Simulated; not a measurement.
Crystal: InBi.

```
Bi In
1.0
     4.95890    0.00000    0.00000
     0.00000    4.95890    0.00000
     0.00000    0.00000    4.83960
Bi In
2 2
Direct
  0.50000 0.00000 0.60820
  0.00000 0.50000 0.39180
  0.50000 0.50000 0.00000
  0.00000 0.00000 0.00000
```

Base run:

* Program: an electronic-structure code
* Functional: BLYP
* Potentials or basis: built-in PAW
* Cutoff: 420 eV
* Density cutoff: 1680 eV
* k mesh: 6 × 6 × 6
* Occupations: fermi-dirac, width 0.05 eV
* Spin: no spin polarisation

Its results: band gap on the k mesh none (metal or under the smearing width); pressure 5.7 GPa; largest force 0.051 eV/Å.

After a change of settings the same cell gave: band gap on the k mesh none (metal or under the smearing width); pressure 0.8 GPa; largest force 0.253 eV/Å. Which change was it?
A. functional from BLYP to PBEsol
B. functional from BLYP to LDA; spin from no spin polarisation to spin-orbit coupling, no magnetisation; potential files from those of the base run to others of the same set
C. functional from BLYP to r2SCAN; cutoff from 420 eV to 500 eV; density cutoff from 1680 eV to 2000 eV
D. functional from BLYP to LDA

C.

Caveats: spin-orbit coupling is left out, which moves the levels of the heavy elements; the PAW data sets come from PBE, with cores solved anew for the run's functional, which leaves a small shift of forces and pressure; the potentials were made for another functional, which shifts forces and pressure (some runs).

Not every run made on this cell is shown here.

Cost: 10 timed runs behind this (inputs of 4 atoms) took 3.3 s to 5.5 min of wall time each (median 2.5 min), on 2 threads of various AMD EPYC, Arm Neoverse and Intel Xeon processors. For example: LDA band structure, 3.3 s; r2SCAN band structure with spin-orbit coupling, 5.5 min. The times give a sense of scale, and aren't a controlled comparison. The hosts were shared with other jobs. The program was a development build.
